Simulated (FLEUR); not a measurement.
# TiSi (Cmmm) in FLEUR: further runs

Runs on TiSi. Level: PBE. Tasks: single point.

Program: FLEUR MaX-R8.1 (later development tree). These are calculated values, not measurements. Logs are shortened: lines on timing, memory, paths and dates and some standing lists are left out, and cuts for length are marked.

### Step 1. Starting point

Symmetry: Cmmm, No. 65, orthorhombic system. The conventional cell has a = 3.632 Å, b = 4.235 Å, c = 3.804 Å, α = 90.00°, β = 90.00°, γ = 90.00°. Around Ti (site symmetry mmm) lie 8 Si at 2.63 to 2.85 Å and 4 Ti at 2.79 Å. Si (site symmetry mmm) is surrounded by 8 Ti at 2.63 to 2.85 Å and 4 Si at 2.79 Å.

The cell comes from a database or a generator and needn't be the stable form of this composition.

### Step 2. Single point, PBE

Contents of inp.xml:

```xml
<?xml version="1.0" encoding="UTF-8" standalone="no"?>
<fleurInput fleurInputVersion="0.39">
   <comment>
      TiSi                                                                                                
   </comment>
   <calculationSetup>
      <cutoffs Kmax="4.5" Gmax="22.5" GmaxXC="22.5" numbands="0"/>
      <scfLoop itmax="60" minDistance="0.00001" maxIterBroyd="15" imix="Anderson" alpha="0.05" precondParam="0.0" spinf="2.0" sdNocoIR="T"/>
      <coreElectrons ctail="T" frcor="F" kcrel="0" coretail_lmax="0"/>
      <xcFunctional name="pbe" relativisticCorrections="F"/>
      <magnetism jspins="1"/>
      <soc l_soc="F" theta="0.0" phi="0.0" spav="F"/>
      <expertModes spex="0" secvar="F"/>
      <geometryOptimization l_f="F" forcealpha="1.0" forcemix="BFGS" epsdisp="0.00001" epsforce="0.00001"/>
      <ldaU l_linMix="F" mixParam="0.05" spinf="1.0"/>
   </calculationSetup>
   <cell>
      <bzIntegration valenceElectrons="24.0" mode="hist" fermiSmearingEnergy="0.00183747">
         <kPointListSelection listName="default-1"/>
         <!-- k-points included here -->
         <xi:include xmlns:xi="http://www.w3.org/2001/XInclude" href="kpts.xml"> </xi:include>
      </bzIntegration>
      <!-- symmetry operations included here -->
      <xi:include xmlns:xi="http://www.w3.org/2001/XInclude" href="sym.xml"> </xi:include>
      <bulkLattice scale="1.0">
         <bravaisMatrix>
            <row-1>    3.4320790135237789    -4.0017293948799502     0.0000000000000000</row-1>
            <row-2>    3.4320790135237789     4.0017293948799502     0.0000000000000000</row-2>
            <row-3>    0.0000000000000000     0.0000000000000000     7.1883934560541762</row-3>
         </bravaisMatrix>
      </bulkLattice>
   </cell>
   <atomSpecies>
      <species name="Titanium (Ti)" element="Ti" atomicNumber="22">
         <mtSphere radius="2.42" gridPoints="811" logIncrement="0.015"/>
         <atomicCutoffs lmax="9" lnonsphr="7"/>
         <electronConfig flipSpins="F">
            <coreConfig>(1s1/2) (2s1/2) (2p1/2) (2p3/2)</coreConfig>
            <valenceConfig>(3s1/2) (3p1/2) (3p3/2) (4s1/2) (3d3/2) (3d5/2)</valenceConfig>
            <stateOccupation state="(3d3/2)" spinUp="0.400000" spinDown="0.400000"/>
            <stateOccupation state="(3d5/2)" spinUp="0.600000" spinDown="0.600000"/>
         </electronConfig>
         <energyParameters s="4" p="4" d="3" f="4"/>
         <lo type="SCLO" l="0" n="3" eDeriv="0"/>
         <lo type="SCLO" l="1" n="3" eDeriv="0"/>
         <lo type="SCLO" l="1" n="3" eDeriv="1"/>
         <lo type="SCLO" l="2" n="3" eDeriv="2"/>
         <lo type="SCLO" l="3" n="4" eDeriv="2"/>
      </species>
      <species name="Silicon (Si)" element="Si" atomicNumber="14">
         <mtSphere radius="2.14" gridPoints="715" logIncrement="0.016"/>
         <atomicCutoffs lmax="8" lnonsphr="6"/>
         <electronConfig flipSpins="F">
            <coreConfig>(1s1/2)</coreConfig>
            <valenceConfig>(2s1/2) (2p1/2) (2p3/2) (3s1/2) (3p1/2) (3p3/2)</valenceConfig>
            <stateOccupation state="(3p1/2)" spinUp="0.333333" spinDown="0.333333"/>
            <stateOccupation state="(3p3/2)" spinUp="0.666667" spinDown="0.666667"/>
         </electronConfig>
         <energyParameters s="3" p="3" d="3" f="4"/>
         <lo type="SCLO" l="0" n="2" eDeriv="0"/>
         <lo type="SCLO" l="1" n="2" eDeriv="0"/>
         <lo type="SCLO" l="2" n="3" eDeriv="2"/>
         <lo type="SCLO" l="3" n="4" eDeriv="2"/>
      </species>
   </atomSpecies>
   <atomGroups>
      <atomGroup species="Titanium (Ti)">
         <relPos label="                   1">1.000/2.000 1.000/2.000 .0000000000</relPos>
         <force calculate="T" relaxXYZ="TTT"/>
      </atomGroup>
      <atomGroup species="Silicon (Si)">
         <relPos label="                   2">.0000000000 .0000000000 1.000/2.000</relPos>
         <force calculate="T" relaxXYZ="TTT"/>
      </atomGroup>
   </atomGroups>
   <output dos="F" band="F" slice="F">
      <checks vchk="F" cdinf="F"/>
      <bandDOS minEnergy="-.5*Htr" maxEnergy="0.5*Htr" sigma="0.015" storeEVData="T"/>
      <vacuumDOS vacdos="F" integ="F" star="F" nstars="0" locx1="0.0" locy1="0.0" locx2="0.0" locy2="0.0" nstm="0" tworkf="0.0"/>
      <unfoldingBand unfoldBand="F" supercellX="1" supercellY="1" supercellZ="1"/>
      <plotting iplot="0" polar="F">
         <plot TwoD="T" vec1="  1.0  0.0  0.0" vec2="  0.0  1.0  0.0" vec3="  0.0  0.0  1.0" zero="  0.0  0.0  0.0" file="plot"/>
      </plotting>
      <chargeDensitySlicing numkpt="0" minEigenval="0.0" maxEigenval="0.0" nnne="0" pallst="F"/>
      <specialOutput eonly="F"/>
      <moessbauerParams electricFieldGradient="T" isomerShift="T" coreHyperfine="T" valenceHyperfine="T"/>
      <magneticCircularDichroism mcd="F" energyLo="-10.0" energyUp="0.0"/>
   </output>
  <!-- We include the file relax.xml here to enable relaxations (see documentation) -->
  <xi:include xmlns:xi="http://www.w3.org/2001/XInclude" href="relax.xml"> <xi:fallback/> </xi:include>
</fleurInput>
```

Contents of crystal.txt:

```
TiSi
&input cartesian=F /
1.8161780000  -2.1176240000  0.0000000000
1.8161780000  2.1176240000  0.0000000000
0.0000000000  0.0000000000  3.8039340000
1.8897261246
1.0 1.0 1.0

2
22 0.5000000000  0.5000000000  0.0000000000
14 0.0000000000  0.0000000000  0.5000000000

&kpt div1=10 div2=10 div3=7 gamma=T /
```

Potentials or basis: all-electron, FLAPW.

On the command line:

```sh
$ inpgen -f crystal.txt -profile moderate
$ # inp.xml edited to the form shown
$ fleur_MPI
```

The program printed:

```text
Welcome to FLEUR        (www.flapw.de)
      MaX-Release 8.1          (www.max-centre.eu)

 ========== k-point set info ==========
 Selected k-point list: default-1
 k-point list type: mesh
 10 x 10 x 7
 Number of k points: 124

 ------------Calculation Setup---------------------------
 Number of MPI-tasks      :            1
 Number of PE/node        :            1
 Number of OMP-threads    :            1
 Most efficient MPI parallelization for:
           1           2           4          31          62         124
 Additional eigenvalue parallelization possible
 Number of basis functions:          384
 Approximate size of matrices (H+S) per k-point:         0.002 GB
 --------------------------------------------------------
 Iteration:     1   Distance:       7.53245898 me/bohr^3
 Iteration:     2   Distance:       7.01462222 me/bohr^3
 Iteration:     3   Distance:       3.22896146 me/bohr^3
 Iteration:     4   Distance:       1.65014331 me/bohr^3
 Iteration:     5   Distance:       1.19573128 me/bohr^3
 Iteration:     6   Distance:       0.33003639 me/bohr^3
 Iteration:     7   Distance:       0.38953380 me/bohr^3
 Iteration:     8   Distance:       0.02892428 me/bohr^3
 Iteration:     9   Distance:       0.04646732 me/bohr^3
 Iteration:    10   Distance:       0.00356807 me/bohr^3
 Iteration:    11   Distance:       0.00166435 me/bohr^3
 Iteration:    12   Distance:       0.00026686 me/bohr^3
 Iteration:    13   Distance:       0.00008454 me/bohr^3
 Iteration:    14   Distance:       0.00009039 me/bohr^3
 Iteration:    15   Distance:       0.00000388 me/bohr^3

 ********************************************************************
 Run finished successfully
 Stop message:
   all done
 ********************************************************************
```

out.xml (last iteration):

```text
<iteration numberForCurrentRun="   15" overallNumber="   15">
         <energyParameters units="Htr">
            <atomicEP atomType="1" spin="1" branch="4s" branchLowest="-1.64" branchHighest="2.23" value="0.2729029798"/>
            <atomicEP atomType="1" spin="1" branch="4p" branchLowest="-0.74" branchHighest="2.72" value="0.3827198468"/>
            <atomicEP atomType="1" spin="1" branch="3d" branchLowest="-9.99" branchHighest="0.67" value="0.4067852961"/>
            <atomicEP atomType="1" spin="1" branch="4f" branchLowest="-9.99" branchHighest="3.13" value="0.6652655768"/>
            <loAtomicEP atomType="1" spin="1" branch="3s" branchLowest="-19.10" branchHighest="-1.64" value="-1.6692335971"/>
            <loAtomicEP atomType="1" spin="1" branch="3p" branchLowest="-15.69" branchHighest="-0.74" value="-0.7989960959"/>
            <loAtomicEP atomType="1" spin="1" branch="3p" branchLowest="-15.69" branchHighest="-0.74" value="-0.7989960959"/>
            <loAtomicEP atomType="1" spin="1" branch="3d" branchLowest="-9.99" branchHighest="0.67" value="0.4064589959"/>
            <loAtomicEP atomType="1" spin="1" branch="4f" branchLowest="-9.99" branchHighest="3.13" value="0.6652676158"/>
            <atomicEP atomType="2" spin="1" branch="3s" branchLowest="-4.52" branchHighest="1.27" value="0.0613520150"/>
            <atomicEP atomType="2" spin="1" branch="3p" branchLowest="-2.90" branchHighest="1.75" value="0.2450451674"/>
            <atomicEP atomType="2" spin="1" branch="3d" branchLowest="-9.99" branchHighest="2.15" value="0.4386134420"/>
            <atomicEP atomType="2" spin="1" branch="4f" branchLowest="-9.99" branchHighest="4.32" value="0.6062891817"/>
            <loAtomicEP atomType="2" spin="1" branch="2s" branchLowest="-65.02" branchHighest="-4.52" value="-4.5192432925"/>
            <loAtomicEP atomType="2" spin="1" branch="2p" branchLowest="-9.99" branchHighest="-2.90" value="-2.9038982921"/>
            <loAtomicEP atomType="2" spin="1" branch="3d" branchLowest="-9.99" branchHighest="2.15" value="0.4386126349"/>
            <loAtomicEP atomType="2" spin="1" branch="4f" branchLowest="-9.99" branchHighest="4.32" value="0.6062914035"/>
         </energyParameters>
         <eigenvalues>
            <eigenvaluesAt spin="1" ikpt="1" k_x="0.00000000" k_y="0.00000000" k_z="0.00000000">
                      -4.5192498514       -2.9052922592       -2.9039388219       -2.9021373332       -1.6718014319
                      -0.8050848273       -0.7900149209       -0.7860390812       -0.0192172110        0.3233575087
                       0.3498430646        0.3697888913        0.4724176020        0.4972650895        0.5182636598
                       0.6015369967        0.6309937319        0.6451921281        0.7217410685
            </eigenvaluesAt>
            <eigenvaluesAt spin="1" ikpt="2" k_x="0.00000000" k_y="0.00000000" k_z="0.14285714">
                      -4.5192498517       -2.9052920955       -2.9039387276       -2.9021376910       -1.6717887191
                      -0.8053800886       -0.7900030946       -0.7860284482       -0.0122014769        0.2777190082
                       0.3717142900        0.3835519313        0.4625649295        0.4918111989        0.5188043989
                       0.6215029310        0.6431886881        0.6680364485        0.7100939270
            </eigenvaluesAt>
            <eigenvaluesAt spin="1" ikpt="3" k_x="0.00000000" k_y="0.00000000" k_z="0.28571429">
                      -4.5192499120       -2.9052921875       -2.9039386974       -2.9021379523       -1.6717603577
                      -0.8060410198       -0.7899760349       -0.7860047446        0.0064819125        0.2206453712
                       0.3762547824        0.4136722592        0.4458083203        0.4814842579        0.5200136073
                       0.6665126816        0.6721462851        0.6865926818        0.7163236379
            </eigenvaluesAt>
            <eigenvaluesAt spin="1" ikpt="4" k_x="0.00000000" k_y="0.00000000" k_z="0.42857143">
                      -4.5192499481       -2.9052921179       -2.9039384820       -2.9021381427       -1.6717375225
                      -0.8065690618       -0.7899542084       -0.7859857114        0.0266868214        0.1795837928
                       0.3801396266        0.4304545597        0.4352962210        0.4744883569        0.5210642374
                       0.6695811139        0.7007845444        0.7115580191        0.7402157161
            </eigenvaluesAt>
         </eigenvalues>
         <bandgap value="0.0160472226" units="eV"/>
         <sumValenceSingleParticleEnergies value="-32.4647225130" units="Htr"/>
         <FermiEnergy value="0.4102277654" units="Htr"/>
         <valenceDensity>
            <mtCharges spin="1">
               <mtCharge atomType="1" total="10.5527578" s="2.2305382" p="6.1954930" d="2.1009845" f="0.0227156"/>
               <mtCharge atomType="2" total="10.1006271" s="2.8968313" p="7.0823574" d="0.1125858" f="0.0078062"/>
            </mtCharges>
            <spinDependentCharge spin="1" total="24.0000000" interstitial="3.3466151" mtSpheres="20.6533849"/>
            <totalCharge value="24.0000000000"/>
         </valenceDensity>
         <coreStates atomType="     1" atomicNumber=" 22" spin="1" kinEnergy="    793.2470614290" eigValSum="   -488.8837609676" lostElectrons=" 0.000000">
            <state n="1" l="0" j="0.5" energy="-178.2662543538" weight="1.0000000000"/>
            <state n="2" l="0" j="0.5" energy="-19.0983042098" weight="1.0000000000"/>
            <state n="2" l="1" j="0.5" energy="-15.8338571211" weight="1.0000000000"/>
            <state n="2" l="1" j="1.5" energy="-15.6217323995" weight="2.0000000000"/>
         </coreStates>
         <coreStates atomType="     2" atomicNumber=" 14" spin="1" kinEnergy="    185.6373192376" eigValSum="   -130.0333328315" lostElectrons=" 0.000000">
            <state n="1" l="0" j="0.5" energy="-65.0166664157" weight="1.0000000000"/>
         </coreStates>
         <allElectronCharges>
            <spinDependentCharge spin="1" total="36.0000000" interstitial="3.3466151" mtSpheres="32.6533849"/>
            <totalCharge value="35.9999999996"/>
         </allElectronCharges>
         <moessbauerParams unitsHFF="kG" unitsIS="e/bohr^3" unitsEFG="Htr/bohr^2">
            <coreIsomerShift atomType="1" isTotal="8423.90082">
               <shell n="1" l="0" isomerShift="7739.54903"/>
               <shell n="2" l="0" isomerShift="681.81900"/>
               <shell n="2" l="1" isomerShift="2.53279"/>
            </coreIsomerShift>
            <coreIsomerShift atomType="2" isTotal="1776.19479">
               <shell n="1" l="0" isomerShift="1776.19479"/>
            </coreIsomerShift>
            <isomerShift atomType="1" nucleusRadius="0.0000858" averageDensity="8520.64066"/>
            <isomerShift atomType="2" nucleusRadius="0.0000718" averageDensity="1909.55829"/>
            <electricFieldGradient atomType="1" VXX="-0.03732" VYY="-0.16194" VZZ="0.19927" asymParam="0.62538">
            </electricFieldGradient>
            <electricFieldGradient atomType="2" VXX="0.00863" VYY="0.48576" VZZ="-0.49440" asymParam="0.96507">
            </electricFieldGradient>
         </moessbauerParams>
         <totalEnergy                                    value="    -1143.8933781467" units="Htr">
            <sumOfEigenvalues                            value="     -651.3818163120">
               <coreElectrons value="-618.9170937990"/>
               <valenceElectrons value="-32.4647225130"/>
            </sumOfEigenvalues>
            <densityCoulombPotentialIntegral value="-1722.5061832773"/>
            <densityEffectivePotentialIntegral value="-1804.2419388889"/>
            <chargeDenXCDenIntegral value="-63.1486328011"/>
            <FockExchangeEnergyValence value="0.0000000000"/>
            <FockExchangeEnergyCore value="0.0000000000"/>
            <atomTypeDependentContributions atomType="1">
               <electronNucleiInteractionDifferentMTs value="1011.9106253764"/>
               <MadelungTerm value="-10.2278127784"/>
            </atomTypeDependentContributions>
            <atomTypeDependentContributions atomType="2">
               <electronNucleiInteractionDifferentMTs value="342.0384934596"/>
               <MadelungTerm value="-8.1748446694"/>
            </atomTypeDependentContributions>
            <tkbTimesEntropy value="0.0003217033"/>
            <freeEnergy value="-1143.8936998500"/>
            <extrapolationTo0K value="-1143.8935389983"/>
         </totalEnergy>
         <densityConvergence units="me/bohr^3">
            <chargeDensity spin="1" distance="0.0000038802"/>
         </densityConvergence>
      </iteration>
```

It took 70 s on 1 thread of Arm Neoverse V2, shared host; peak memory 0.09 GiB.

What came out:

```yaml
Free_energy: -31126.9333 eV
Band_gap_on_the_k_mesh: none (metal or under the smearing width)
Valence_electrons_inside_the_program's_atomic_spheres: Ti 10.55; Si 10.10 (radii Ti 2.42, Si 2.14 bohr)
```

Levels at points of the mesh, in eV from the Fermi level:
| k point | band 8 | band 9 | band 10 | band 11 | band 12 | band 13 | band 14 | band 15 | band 16 | band 17 |
| --- | --- | --- | --- | --- | --- | --- | --- | --- | --- | --- |
| (0.00, 0.00, 0.00) | -32.55 | -11.69 | -2.36 | -1.64 | -1.10 | 1.69 | 2.37 | 2.94 | 5.21 | 6.01 |
| (0.00, 0.50, 0.00) | -32.57 | -7.61 | -6.28 | -2.82 | -0.80 | 1.70 | 2.36 | 4.25 | 4.82 | 5.28 |
| (0.50, 0.50, 0.00) | -32.94 | -5.78 | -3.72 | -1.49 | -1.22 | -0.81 | -0.28 | 2.89 | 3.17 | 4.17 |

Core levels (eV from the Fermi level):
```csv
atom,levels
1 Ti,"1s1/2 -4862.0, 2s1/2 -530.9, 2p1/2 -442.0, 2p3/2 -436.3"
2 Si,1s1/2 -1780.4
```

### Step 3. Single point, PBE

inp.xml, as its differences from that of step 2:

```diff
@@ -6,3 +6,3 @@
    <calculationSetup>
-      <cutoffs Kmax="4.5" Gmax="22.5" GmaxXC="22.5" numbands="0"/>
+      <cutoffs Kmax="5.0" Gmax="25.0" GmaxXC="25.0" numbands="0"/>
       <scfLoop itmax="60" minDistance="0.00001" maxIterBroyd="15" imix="Anderson" alpha="0.05" precondParam="0.0" spinf="2.0" sdNocoIR="T"/>
@@ -35,3 +35,3 @@
          <mtSphere radius="2.42" gridPoints="811" logIncrement="0.015"/>
-         <atomicCutoffs lmax="9" lnonsphr="7"/>
+         <atomicCutoffs lmax="12" lnonsphr="8"/>
          <electronConfig flipSpins="F">
@@ -51,3 +51,3 @@
          <mtSphere radius="2.14" gridPoints="715" logIncrement="0.016"/>
-         <atomicCutoffs lmax="8" lnonsphr="6"/>
+         <atomicCutoffs lmax="11" lnonsphr="8"/>
          <electronConfig flipSpins="F">
```

crystal.txt is that of step 2.

Potentials or basis: all-electron, FLAPW.

On the command line:

```sh
$ inpgen -f crystal.txt -profile precise
$ # inp.xml edited to the form shown
$ fleur_MPI
```

Wall time 2.5 min (1 thread of Arm Neoverse V2, shared host); peak memory 0.11 GiB.

The run converged. Its results:

```yaml
Free_energy: -31126.9345 eV
Band_gap_on_the_k_mesh: none (metal or under the smearing width)
Valence_electrons_inside_the_program's_atomic_spheres: Ti 10.55; Si 10.10 (radii Ti 2.42, Si 2.14 bohr)
```

Levels at points of the mesh, in eV from the Fermi level:
```csv
k point,band 9,band 10,band 11,band 12,band 13,band 14,band 15,band 16
"(0.00, 0.00, 0.00)",-11.69,-2.36,-1.64,-1.10,1.69,2.37,2.94,5.21
"(0.00, 0.50, 0.00)",-7.60,-6.28,-2.82,-0.80,1.70,2.36,4.25,4.82
"(0.50, 0.50, 0.00)",-5.78,-3.72,-1.49,-1.22,-0.81,-0.28,2.89,3.17
```

Core levels (eV from the Fermi level):
```
atom                                                   levels
1 Ti  1s1/2 -4862.0, 2s1/2 -530.9, 2p1/2 -442.0, 2p3/2 -436.3
2 Si                                            1s1/2 -1780.4
```

[end of part 1 of 2]
